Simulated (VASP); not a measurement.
CsH:

```
CELL_PARAMETERS angstrom
3.81841 0.00000 0.00000
0.00000 3.81841 0.00000
0.00000 0.00000 3.81841
ATOMIC_POSITIONS crystal
Cs 0.92213 0.04337 0.94496
H 0.57787 0.45663 0.55504
```

The cell comes from a database or a generator and needn't be the stable form of this composition.

The cell isn't the ideal one: all Cs atoms moved 0.8 Å in one direction.

| Property | Result |
| --- | --- |
| Program | VASP 6.6.1 |
| Task | relaxation of cell and atoms |
| Functional | PBE |
| Potentials or basis | VASP PAW PBE potentials, release 64 (Cs_sv, H) |
| Cutoff | 600 eV |
| k mesh | 7 × 7 × 7 |
| Occupations | gaussian, width 0.05 eV |
| Spin | no spin polarisation |

At the start: pressure 2.4 GPa; volume 27.84 Å³/atom.

Task: How do energy, volume and symmetry change on relaxing?

Result: Over 23 steps the energy falls by 95.7 meV/atom and the volume is 30.58 Å³/atom (+9.9 %); space group Cm (No. 8, to 0.05 Å).

Step by step:
| step | energy change (eV) | largest force (eV/Å) | pressure (GPa) | volume (Å³) |
| --- | --- | --- | --- | --- |
| 1 | 0.0000 | 0.7490 | 2.40 | 55.67 |
| 2 | -0.1078 | 0.3878 | 0.99 | 59.07 |
| 3 | -0.1536 | 0.1808 | 0.05 | 62.48 |
| 4 | -0.1508 | 0.0360 | -1.02 | 69.55 |
| 5 | -0.1627 | 0.0652 | -0.65 | 66.27 |
| 6 | -0.1635 | 0.0874 | -0.48 | 65.19 |
| 7 | -0.1703 | 0.0848 | -0.36 | 64.11 |
| 8 | -0.1808 | 0.0779 | 0.00 | 61.54 |
| 9 | -0.1673 | 0.0647 | 1.11 | 56.48 |
| 10 | -0.1822 | 0.0740 | 0.22 | 60.37 |
| 11 | -0.1856 | 0.0535 | 0.15 | 60.60 |
| 12 | -0.1877 | 0.0314 | 0.05 | 61.21 |
| 13 | -0.1882 | 0.0274 | 0.06 | 61.05 |
| 14 | -0.1888 | 0.0229 | 0.00 | 61.42 |
| 15 | -0.1890 | 0.0182 | -0.08 | 61.86 |
| 16 | -0.1895 | 0.0180 | -0.05 | 61.59 |
| 17 | -0.1901 | 0.0277 | 0.08 | 60.79 |
| 18 | -0.1901 | 0.0252 | 0.04 | 60.93 |
| 19 | -0.1905 | 0.0218 | 0.05 | 60.92 |
| 20 | -0.1910 | 0.0160 | 0.03 | 60.91 |
| 21 | -0.1904 | 0.0134 | 0.03 | 60.88 |
| 22 | -0.1911 | 0.0139 | 0.03 | 60.91 |
| 23 | -0.1914 | 0.0074 | -0.02 | 61.17 |

Final structure:
```
Cs H
1.0
     3.96850   -0.23273    0.38508
    -0.23190    3.94428   -0.24927
     0.37913   -0.24169    3.97080
Cs H
1 1
Direct
  0.96897 0.01276 0.96722
  0.53103 0.48724 0.53278
```

Time and hardware: the PBE cell relaxation behind this (2 atoms in its input) took 4.8 min on one MPI rank of Intel Xeon 6975P-C (Granite Rapids). The command was `mpirun -np 1 vasp_std > vasp.out`. The host was shared, so the time is rough.
